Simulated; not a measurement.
# HfZn2: enthalpy against pressure

HfZn2, Fd-3m, a = 7.233 Å. The structure is a COD entry; whether it is the stable form wasn't checked. The program: PBEsol, PAW, 420 eV, Γ-centred 8×8×8 mesh on 6 atoms, Gaussian smearing 0.10 eV; no spin polarisation. Cell and atoms are relaxed at each pressure, and no other structure is tried, so the rows at high pressure may lie past a change of phase. y is the enthalpy over the state at zero pressure; there V0 = 15.767 Å³/atom. The pressures are the targets, met within 0.08 GPa.

| P (GPa) | y (eV/atom) |
| --- | --- |
| -3.0 | -0.2990 |
| 0.0 | 0.0000 |
| 3.0 | 0.2918 |
| 8.0 | 0.7644 |
| 15.0 | 1.4017 |
| 30.0 | ? |
| 60.0 | 5.0560 |

Problem. Fit y = c1 P + c2 P² + c3 P³ to the other rows, say what c1 and c2 mean, and predict the missing value.

Solution. Least squares on the rows shown. y = 0.098375 P − 0.00036106 P² + 2.0986×10⁻⁶ P³. Since dH/dP = V, c1 is V0: 0.098375 eV/GPa × 160.2 = 15.760 Å³ against 15.767; c2 = −V0/(2B0) gives B0 = 136 GPa, where a Birch–Murnaghan fit to the volumes of the same runs (not shown) gives 124 GPa: a cubic over this range folds the higher terms into c2. Above P = −c2/(3 c3) = 57 GPa the cubic's slope, the volume, would rise with pressure, so the form fails there. At P = 30.0 the fit asked for gives 2.6830 eV/atom. The run gave 2.6898 eV/atom, so the fit is 0.0068 eV/atom too low, 0.13 % of the span of the series, against an rms of 0.0004 eV/atom on the fitted rows. With a term in P⁴ added, a fit to the same known rows predicts 2.6973 eV/atom, which misses by about as much or more on the other side: the known rows don't fix the higher terms. Also, this row ran on the mesh 10×10×10, its neighbour on 8×8×8, which can shift it a little.

The mesh isn't the same in all rows (8×8×8, 10×10×10). Spin–orbit coupling is left out, which can shift energies with elements as heavy as these.

Run times: 7 of the runs behind this (inputs of 6 atoms) needed 41 to 87 s of wall time each (median 52 s), on one thread of Arm Neoverse V1. Of these: PBEsol cell relaxation, 71 s. Launch command: `dft run input.yaml --threads 1 --pin off --max-ram 2560MiB --backend cpu --events-out ev --progress --plain --runs-dir out`. The hosts were shared, and the program was a development build.
